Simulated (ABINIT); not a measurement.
The system is LiO.

```xyz
2
Lattice="2.6716 0.0000 0.0000 0.0000 2.6716 0.0000 0.0000 0.0000 2.1319" Properties=species:S:1:pos:R:3 pbc="T T T"
O     1.3358    1.3358    1.0659
Li    0.0000    0.0000    0.0000
```

The cell comes from a database or a generator and needn't be the stable form of this composition.

```yaml
Program: ABINIT 10.8.3 (patched build)
Task: relaxation of cell and atoms
Functional: LDA
Potentials_or_basis: JTH PAW LDA v2.0
Cutoff: 626 eV
k_mesh: 10 × 10 × 12
Occupations: fermi-dirac, width 0.05 eV
Spin: no spin polarisation
```

At the start: pressure -10.3 GPa; volume 7.61 Å³/atom.

Q: How do energy, volume and symmetry change on relaxing?

A: Over 7 steps the energy falls by 38.5 meV/atom and the volume is 6.79 Å³/atom (-10.8 %); space group P4/mmm (No. 123, to 0.05 Å).

Step by step:
```csv
step,energy change (eV),largest force (eV/Å),pressure (GPa),volume (Å³)
1,0.0000,0.0000,-10.32,15.22
2,-0.0294,0.0000,-7.90,14.74
3,-0.0684,0.0000,3.30,13.25
4,-0.0725,0.0000,0.91,13.48
5,-0.0766,0.0000,-0.19,13.59
6,-0.0769,0.0000,-0.05,13.58
7,-0.0770,0.0000,-0.02,13.58
```

Final structure:
```
CELL_PARAMETERS angstrom
2.62264 0.00000 0.00000
0.00000 2.62264 0.00000
0.00000 0.00000 1.97414
ATOMIC_POSITIONS crystal
O 0.50000 0.50000 0.50000
Li 0.00000 0.00000 0.00000
```

Caveat: an odd number of electrons without spin polarisation forces a metal; a magnetic or distorted state may lie lower.

The LDA cell relaxation behind this (2 atoms in its input) took 78 s on one thread of Arm Neoverse V2. The command was `abinit run.abi > log 2>&1`. The host was shared with other jobs.
